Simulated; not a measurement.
What DFT gives for Y4Sb3

```xyz
14
Lattice="-4.5762 4.5762 4.5762 4.5762 -4.5762 4.5762 4.5762 4.5762 -4.5762" Properties=species:S:1:pos:R:3 pbc="T T T"
Y     0.6773    0.6773    0.6773
Y    -1.6108    1.6108    6.1870
Y    -0.6773    3.8989    0.6773
Y     6.1870   -1.6108    1.6108
Y     0.6773   -0.6773    3.8989
Y     2.9654    2.9654    2.9654
Y     3.8989    0.6773   -0.6773
Y     1.6108    6.1870   -1.6108
Sb    3.4321    0.0000    2.2881
Sb    2.2881    3.4321    0.0000
Sb    1.1440    0.0000    6.8643
Sb    6.8643    1.1440    0.0000
Sb    0.0000    2.2881    3.4321
Sb    0.0000    6.8643    1.1440
```

Method: r2SCAN, no spin polarisation; PAW, plane waves to 500 eV, 4×4×4 Γ-centred mesh, gaussian occupations (width 0.0199 eV), atoms fixed.

**Electronic structure.** It is a metal, with about 15 states/eV a cell as the mean within 0.25 eV of the Fermi level, mostly Y d (85 %).
**Charges.** Bader charges in e: Y +1.49, Sb -1.99. In the mean Y gives up most and Sb takes most.
**Contacts.** Y–Sb at 3.08 Å: least valence density 0.20 e/Å³ and ELF 0.18 there. Y–Y at 3.49 Å: least valence density 0.09 e/Å³ and ELF 0.14 there. Both are smooth PAW fields, read partly inside the augmentation spheres.
**Forces.** The largest is on Y1 (and as large on other atoms): 0.17 eV/Å, components (-0.10, -0.10, -0.10). It makes 53° with the line to a nearest neighbour, Sb11 at 3.08 Å.
**Stress.** The pressure is 1.0 GPa (compression positive), so with the atoms held at these fractions the cell would first expand.

Origin: a database entry at a rescaled volume. Caveats: many states at the Fermi level without spin polarisation, so a magnetic state may lie lower.

Timing: the run behind this (14 atoms in its input) took 4.7 min of wall time on one thread (processor not recorded). The program was a development build.
